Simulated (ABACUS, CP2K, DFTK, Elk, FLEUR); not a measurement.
**Fitting the PBEsol energy curve of Mo**

Symmetry: Im-3m, No. 229, cubic system. The conventional cell has a = 3.168 Å, b = 3.168 Å, c = 3.168 Å, α = 90.00°, β = 90.00°, γ = 90.00°. Mo (site symmetry m-3m) is surrounded by 8 Mo at 2.74 Å.

The cell was scaled at fixed shape and fractions and run with CP2K, POTENTIAL_UZH Mo GTH-PBE-q14; TZVP-MOLOPT-PBE-GTH basis; PBEsol, k mesh 12 × 12 × 12 on the cell of 1 atom, fermi-dirac occupations of 0.05 eV, no spin polarisation, no spin-orbit coupling. The potentials were made for PBE. Energies are those that the program minimises, any entropy of the smearing included. For a metal such a mesh isn't converged to the digits shown.

```tsv
V (Å³/atom)	energy over the lowest row (meV/atom)
14.9381	17.45
15.2560	?
15.5738	0.00
15.8916	8.68
16.2095	27.38
16.5273	55.05
16.8451	90.77
```

Q: Fit the third-order Birch-Murnaghan form, give V0, B0 and B′, and predict the energy left open.

A: With y = (V0/V)^(2/3), E = E0 + (9 V0 B0/16) [(y - 1)³ B′ + (y - 1)² (6 - 4y)]. Least squares through the rows shown give V0 = 15.4813 Å³/atom, E0 = -0.48 meV, B0 = 282.9 GPa (1 eV/Å³ = 160.218 GPa) and B′ = 4.34, with a largest miss of 0.01 meV. At V = 15.2560 the form with these constants gives 2.49 meV; the run gave 2.49 meV an atom. Other set-ups at this level, from all their volumes (Å³/atom, GPa): ABACUS, PseudoDojo NC SR 0.4.1 PBEsol standard, plane waves: V0 15.336, B0 283.2; DFTK, PseudoDojo SR PBEsol 0.4.1 standard (PBEsol): V0 15.337, B0 283.2; Elk, all-electron APW+lo, large basis: V0 15.322, B0 283.6; FLEUR, all-electron, FLAPW: V0 15.319, B0 282.7. Measured volume: 15.59 Å³/atom at 298.15 K (a printed reference work), so the fit lies -0.7 % from it. The runs are for a static lattice.

Wall times, where recorded: PBEsol equation of state in CP2K, 10 min on one thread. Each time covers all that its run computed. The hosts were shared, so the times are rough.
